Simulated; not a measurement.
The system is PrC2.

```xyz
3
Lattice="-1.9408 1.9408 3.2544 1.9408 -1.9408 3.2544 1.9408 1.9408 -3.2544" Properties=species:S:1:pos:R:3 pbc="T T T"
Pr    0.0000    0.0000    0.0000
C     0.0000    0.0000    3.8987
C     0.0000    0.0000    2.6102
```

The cell is a database's computed one.

Alike in all runs: program unnamed; functional PBEsol; potentials or basis built-in PAW; cutoff 420 eV (not typed: the program's choice for these potentials); k mesh 10 × 10 × 10; occupations fermi-dirac, width 0.05 eV.

The same cell was started in several ways:

```csv
start,free energy over the lowest (meV/atom),net moment (μB),site or absolute moments (μB),gap
"collinear spin, random start of up to 2.28 μB",0.0,2.28,Pr +1.98; C -0.00,none (metal or under the smearing width)
no spin polarisation,159.7,-,-,none (metal or under the smearing width)
"collinear spin, ferromagnetic start of up to 3.5 μB",0.0,2.28,Pr +1.98; C -0.00,none (metal or under the smearing width)
"collinear spin, ferromagnetic start of up to 2 μB",0.0,2.28,Pr +1.98; C -0.00,none (metal or under the smearing width)
```

Allowing spin polarisation gains 160 meV/atom. A still lower state may exist.

Caveats: without U or exact exchange the f levels are misplaced, which can close gaps and shift moments and volumes; the magnetic or orbital state may not be the lowest (some runs); spin-orbit coupling is left out, which moves the levels of the heavy elements (some runs); forces of over 1 eV/Å show positions far from the minimum, so gaps and moduli don't describe the material at rest (some runs).

Run times: 4 timed runs behind this (PBEsol single point; inputs of 3 atoms) took 2.4 to 40 s of wall time each, on 2 threads of Arm Neoverse V2. Launch command: `dft run input.yaml --threads 2 --pin off --max-ram 5632MiB --backend cpu --events-out ev --progress --plain --runs-dir out`. The hosts were shared, and the program was a development build.
